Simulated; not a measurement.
# Gd₂CuO₄

Method: r²SCAN, scalar-relativistic; collinear spin; PAW, 500 eV, 10×10×10 k-mesh, Gaussian smearing of 0.05 eV; PAW files: the program's generated set soft_2.

```
Gd Cu O
1.0
    -1.93940    1.93940    5.93814
     1.93940   -1.93940    5.93814
     1.93940    1.93940   -5.93814
Gd Cu O
2 1 4
Cartesian
  0.0000 0.0000 4.1549
  0.0000 0.0000 7.7214
  0.0000 0.0000 0.0000
  0.0000 1.9394 2.9691
  1.9394 0.0000 2.9691
  0.0000 1.9394 0.0000
  1.9394 0.0000 0.0000
```

The chain of runs began from a cell as deposited in COD, expanded in volume.

Magnetic state: ferromagnetic, site spin moments Gd 6.85; Cu -0.07 μB.

Problem. Which orbitals carry the states at the Fermi level, and how many states are there?

Solution. Within 0.1 eV of it: Cu 3d 53 %, O 2p 38 % (shares among the projected shells). The density of states at the Fermi level is about 0.72 states/eV per cell, averaged over 0.3 eV.

Density of states (tetrahedra, averaged over 0.4 eV; states/eV per cell of 7 atoms; energy in eV from the Fermi level; projections on Löwdin-orthogonalised atomic orbitals, summed over sites):

```
    E  total  O 2p  Gd 4f up  Gd 4f down  Cu 3d up  Cu 3d down
-7.25    0.0   0.0       0.0         0.0       0.0         0.0
-6.85    0.5   0.3       0.0         0.0       0.0         0.0
-6.45    0.8   0.6       0.0         0.0       0.0         0.1
-6.05    1.7   1.1       0.0         0.0       0.2         0.2
-5.65    1.7   1.0       0.0         0.0       0.2         0.3
-5.25    2.9   1.7       0.0         0.0       0.5         0.4
-4.85    4.6   3.0       0.1         0.0       0.5         0.4
-4.45    5.1   2.9       0.1         0.0       0.6         0.8
-4.05    5.4   3.1       0.3         0.0       0.6         0.6
-3.65    8.3   4.5       1.6         0.0       0.4         0.5
-3.25   14.4   4.8       7.3         0.0       0.5         0.5
-2.85   25.4   2.1      20.3         0.0       0.8         1.4
-2.45   11.0   3.5       2.4         0.1       2.3         1.8
-2.05   10.4   4.8       1.3         0.1       1.7         1.5
-1.65    9.0   5.4       0.7         0.1       1.0         1.0
-1.25    8.9   5.8       0.5         0.1       0.9         1.1
-0.85    5.9   4.0       0.4         0.0       0.7         0.5
-0.45    1.2   0.4       0.0         0.0       0.3         0.3
-0.05    0.8   0.3       0.0         0.0       0.2         0.2
 0.35    0.6   0.2       0.0         0.0       0.2         0.1
 0.75    0.5   0.2       0.0         0.0       0.1         0.1
 1.15    0.4   0.2       0.0         0.0       0.1         0.1
 1.55    0.4   0.2       0.0         0.0       0.1         0.1
 1.95    0.3   0.2       0.0         0.0       0.1         0.1
 2.35    0.1   0.0       0.0         0.0       0.0         0.0
 2.75    0.0   0.0       0.0         0.0       0.0         0.0
 3.15    0.7   0.1       0.0         0.1       0.0         0.0
 3.55    1.5   0.1       0.0         0.6       0.0         0.0
 3.95    5.7   0.2       0.0         4.5       0.0         0.0
 4.35   28.0   0.5       0.0        26.2       0.0         0.0
 4.75    3.7   0.3       0.0         1.9       0.0         0.0
 5.15    2.9   0.4       0.0         0.4       0.0         0.0
 5.55    4.0   0.5       0.0         0.3       0.0         0.0
 5.95    3.2   0.4       0.0         0.1       0.0         0.0
```

Without a U the 4f levels of Gd lie too near the Fermi level, so their share of the states there, and what hangs on it, is overstated. These numbers lack spin–orbit coupling. The run wasn't fully tested for a lower electronic state. Site moments are of spin, integrated over atomic spheres.

Time and hardware: the run behind this (7 atoms in its input, 2 SCF iterations) took 2.2 min (wall time) on 4 threads of Arm Neoverse V2, with a peak memory of 2.3 GiB. Launch command: `dft run input.yaml --threads 4 --pin off --max-ram 8192MiB --backend cpu --events-out ev --progress --plain --runs-dir out`. The host was shared with other jobs. The program was a development build.
